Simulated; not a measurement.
AlAs:

```xyz
2
Lattice="0.0000 2.6485 2.6485 2.6485 0.0000 2.6485 2.6485 2.6485 0.0000" Properties=species:S:1:pos:R:3 pbc="T T T"
As    0.0000    0.0000    0.0000
Al    2.6485    2.6485    2.6485
```

Measurements of this composition are mostly on another form, of space group No. 216.

Base run:

| Quantity | Value |
| --- | --- |
| Program | unnamed code |
| Functional | PBEsol |
| Potentials or basis | all-electron LAPW, scalar-relativistic |
| Cutoff | 208 eV (chosen from the basis error) |
| Basis error allowed | 0.001 eV/atom |
| k mesh | 9 × 9 × 9 |
| Occupations | fermi-dirac, width 0.05 eV |
| Spin | no spin polarisation |

Its results: pressure -2.4 GPa.

Q: The run is repeated on the same cell with these changes: functional from PBEsol to LDA. What comes out?

A: Pressure -4.2 GPa.

LDA binds more tightly than PBEsol, so the same cell stands under less pressure.

Wall times with 2 atoms in the input: LDA band structure, 8.7 s; PBEsol band structure, 9.6 s. They ran on one thread of Arm Neoverse V1. This isn't a like-for-like benchmark. The hosts were shared with other jobs. The program was a development build.
